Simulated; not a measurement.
GdIn3:

```xyz
4
Lattice="4.6393 0.0000 0.0000 0.0000 4.6393 0.0000 0.0000 0.0000 4.6393" Properties=species:S:1:pos:R:3 pbc="T T T"
Gd    0.0000    0.0000    0.0000
In    2.3197    2.3197    0.0000
In    0.0000    2.3197    2.3197
In    2.3197    0.0000    2.3197
```

The cell comes from a database or a generator and needn't be the stable form of this composition.

```yaml
Program: an electronic-structure code
Task: single point
Functional: PBEsol
Potentials_or_basis: built-in PAW
Cutoff: "420 eV (not typed: the program's choice for these potentials)"
k_mesh: 6 × 6 × 6
Occupations: fermi-dirac, width 0.05 eV
Spin: collinear spin, ferromagnetic start
Starting_moments: "[7.0, 0.0, 0.0, 0.0] μB"
```

On this cell: pressure -2.1 GPa; largest force zero by symmetry; net moment 7.02 μB per cell; site moments Gd +7.00; In -0.02 μB; band gap on the k mesh none (metal or under the smearing width).

The same run follows on a disturbed copy (atoms moved at random, drawn with an rms of 0.05 Å):

```
Gd In
1.0
     4.63934    0.00000    0.00000
     0.00000    4.63934    0.00000
     0.00000    0.00000    4.63934
Gd In
1 3
Direct
  0.99103 0.99773 0.99804
  0.48977 0.50147 0.99619
  0.00309 0.49631 0.49994
  0.50379 0.99666 0.49490
```

Problem. What changes?

Solution. The energy (extrapolated to zero smearing) moves by +1.8 meV/atom; pressure -2.0 GPa; largest force 0.144 eV/Å; net moment 7.02 μB per cell; site moments Gd +6.99; In -0.02 μB; band gap on the k mesh none (metal or under the smearing width).

Forces on the atoms (eV/Å):
```
Gd   0.141  0.030 -0.015
In   0.067 -0.065  0.015
In  -0.075  0.008 -0.036
In  -0.133  0.027  0.036
```

Caveats: spin-orbit coupling is left out, which moves the levels of the heavy elements; without U or exact exchange the f levels are misplaced, which can shift volumes; the PAW data sets come from PBE, with cores solved anew for the run's functional, which leaves a small shift of forces and pressure.

Run times: of two timed runs behind this (PBEsol single point; inputs of 4 atoms), the shorter took 8.2 s of wall time and the longer 80 s, on one thread of Intel Xeon at 2.3 GHz. Launch command: `dft run input.yaml --threads 1 --pin off --max-ram 3584MiB --backend cpu --events-out ev --progress --plain --runs-dir out`. The hosts were shared, and the program was a development build.
